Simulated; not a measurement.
Debugging a phonon calculation by linear response of ZnO, space group P6_3/mmc (the Python package of the program (0.2.0)).

The script, `zno_dfpt.py`:
```python
"""DFPT phonons of ZnO."""

from pathlib import Path

import dft as az
import numpy as np
from pymatgen.core import Lattice, Structure
from pymatgen.io.ase import AseAtomsAdaptor

pmg_structure = Structure(
    Lattice([(3.287967, 0.0, 0.0), (-1.643984, 2.847463, 0.0), (0.0, 0.0, 7.130441)]),
    ["Zn", "Zn", "O", "O"],
    [
        (0.0, 0.0, 0.75),
        (0.0, 0.0, 0.25),
        (1 / 3, 2 / 3, 0.25),
        (2 / 3, 1 / 3, 0.75),
    ],
)
system = az.Crystal.from_ase(AseAtomsAdaptor.get_atoms(pmg_structure))

setup = (
    system.calculation()
    .functional("lda")
    .basis(470)
    .occupations("fixed")
    .spin("collinear", total=12, lock="hard")
    .scf(max_iterations=50)
    .kpoints(6, 6, 4)
    .phonons("dfpt", points=[(0, 0, 0), (0.5, 0.5, 0), (0.5, 0.5, 0.5)])
)
result = setup.run(runs_dir="runs")
ph = result.phonons

for q in ph.qpoints:
    thz = np.asarray(q.omega_inv_cm) / 33.35641
    print("q = ({:.2f}, {:.2f}, {:.2f})".format(*q.q_frac), np.round(thz, 2) + 0.0, "THz")
```

```console
$ python zno_dfpt.py
RunWarning: a single point of the input's cell can leave the moments in the input for a lower state (scf.lower_state_search): this run first made a single point of its cell. This run's own SCFs start from the density of the state that the single point found, with the moments in the input. The single point stayed on the moments in the input. Of the state that the single point found these notices stand: band_overlap_at_count, unresolved_pair_at_count.
RunWarning: iter 1: σ=0 fill of 24 bands saw a band overlap (occupied 13.6920 eV > unoccupied 10.8565 eV) — on an unconverged iterate often a transient of an unconverged empty band; one that stands at the close is told there (band_overlap_at_count); if the run fails to converge, the spectrum is likely genuinely metallic at σ=0 — use a smearing of finite width or the tetrahedron method (which not every kind of run takes: see the entry of scf.occupations.method in the input reference), with at least one empty band (raise scf.n_extra_bands, or leave it out; where the count is already the smallest k-point's plane-wave count, raise basis.ecutwfc first)
RunWarning: a fill by count may have filled part of one level: at k-index 2 in the ↑ solve channel the highest filled band, 13.692007 eV, and the lowest empty band, 13.692007 eV, stand 3.553e-15 eV apart, within the solve's uncertainty, 3.162e-6 eV. If they are one level, whatever splits it, however little, can move the result. A smearing (`scf.occupations.method` with a `width`) well over the split that the run's distortions make, where the deck can take one, can fill the level evenly. On an open shell (a free atom, a radical) an even fill, a smearing's or one that the run's symmetry operations hold, can lie tenths of an eV above a state that splits the level, and an energy difference taken against it is then off by as much. To look for that state on an open shell, re-run with `crystal.symmetry.detect: false`, without `crystal.symmetry.time_reversal: true` (on a non-collinear deck from a starting moment too), where the deck allows it, and compare the energies; that run can end on one of several states, or fail to converge. If the gap is true, a tighter SCF threshold (`scf.convergence.dr2_threshold`, or `saddle.dr2_threshold`, `phonons.dr2_threshold` by `fd` or [...]
RunWarning: the bands overlap at the fill by count (24 filled at each k-point of a channel): the highest filled level, 13.692007 eV at k-index 2 in the ↑ solve channel, stands 2.8355 eV over the lowest empty one, 10.856473 eV at k-index 20 in the ↑ solve channel, so that a fill of the lowest levels lies lower and no gap is reported. A metal, or a carrier in a host's bands, wants a smearing of finite width or the tetrahedron method (`scf.occupations.method`). A defect's level that its images broaden is meant whole, and this fill is then the right one; a shifted mesh or single k-points narrow the overlap. Unless the moment is held, both spin channels have one count: a state with a net moment wants it held (`magnetization.spin_locking.lock_magnetization: hard`). A magnetic insulator that has lost its moments can overlap so too
RunWarning: the bands of the NSCF response pass on 39 k-points overlap at the fill by count (24 filled at each k-point of a channel): the highest filled level, 13.692007 eV at k-index 2 in the ↑ solve channel, stands 2.8355 eV over the lowest empty one, 10.856473 eV at k-index 29 in the ↑ solve channel, so that a fill of the lowest levels lies lower and no gap is reported. A metal, or a carrier in a host's bands, wants a smearing of finite width or the tetrahedron method (`scf.occupations.method`). A defect's level that its images broaden is meant whole, and this fill is then the right one; a shifted mesh or single k-points narrow the overlap. Unless the moment is held, both spin channels have one count: a state with a net moment wants it held (`magnetization.spin_locking.lock_magnetization: hard`). A magnetic insulator that has lost its moments can overlap so too
Traceback (most recent call last):
  File "zno_dfpt.py", line 32, in <module>
    result = setup.run(runs_dir="runs")
  ...
dft.StepError: a DFPT response about bands that are each full or empty needs each spin channel's highest filled band to stand apart from its lowest empty one at every k-point that it solves. Channel 0 fills its lowest 24 bands, and at k = (0, 0, 0) (k in fractional coordinates) the highest filled band, 13.414745 eV, and the lowest empty band, 13.414745 eV, cannot be told apart: 3.908e-14 eV apart, within the solve's uncertainty, 3.162e-6 eV. If they are one level, only part of it is filled, and the response would follow whichever part the eigensolver returned. If the two levels are distinct, lower that uncertainty (tighten scf.convergence.dr2_threshold (if unset, the value in force may already be tighter than the key's default, set by another part of the input; each SCF's setup event in the run's event stream (--events-out) reports it as dr2_threshold_ev); where that does not lower it, raise scf.n_extra_bands). Where the level is cut at k + q alone, scf.occupations.method: fixed can fill it evenly if scf.n_extra_bands reaches past it. Otherwise scf.occupations.method: fermi_dirac with the default scf.occupations.width fills such a level evenly, which leaves it partly filled; [...]
The last result that the run could keep is in <dir> where next_state_free_energy_ev on a file's second line is a number, the run has left its state, where lower_state_in_no_save there is true it has gone on to a lower one that no save has, where lower_state_not_kept there is true it has shown a lower one that it does not keep, where withdrawn there is true it has taken that telling back, where relaxation_convergence_pending there is true the relaxation had not been seen to end on it, where checkpoint_pending there is true a resume need not go on from it, and where ended_on there is non_converged, with further_exchange_loops ahead (goes_on_to, as later_telling there has it, where it stands), the run gives no result, that one neither; one whose goes_on_to is unconverged_end is of a structure not shown to be relaxed.
$ echo $?
1
```
(Warnings from the package without file and line, shortened; library frames cut from the traceback.)

What is wrong, and how is it mended?

The fault: an unphysical total moment is held. The correction:

```diff
--- before
+++ after
@@ -26,3 +26,2 @@
     .occupations("fixed")
-    .spin("collinear", total=12, lock="hard")
     .scf(max_iterations=50)
```

After the fix:

```console
$ python zno_dfpt.py
q = (0.00, 0.00, 0.00) [-0.94 -0.63 -0.63  0.    0.    0.    6.55  8.19 13.86 13.86 13.92 13.92] THz
q = (0.50, 0.50, 0.00) [ 2.59  2.91  2.91  3.13  5.13  5.35  7.93  8.45 16.09 16.16 17.73 17.93] THz
q = (0.50, 0.50, 0.50) [ 2.85  2.85  3.02  3.02  5.15  5.15  8.21  8.21 16.13 16.13 17.82 17.82] THz
```

Notes:
- The cell isn't relaxed first, so the values belong to this volume.
- No non-analytic term is added, so at the zone centre the longitudinal optical modes of a polar crystal aren't split off.
- This cell is a computed structure, which may not be the phase found in nature.
- The structure is taken as given; imaginary modes can come from an unrelaxed or unstable start.
- It ran for 54 s on 1 thread of Intel(R) Xeon(R) 6975P-C (Granite Rapids) (shared host), peak memory 0.72 GiB.

(Lines on the test bed's own set-up are left out of the output.)
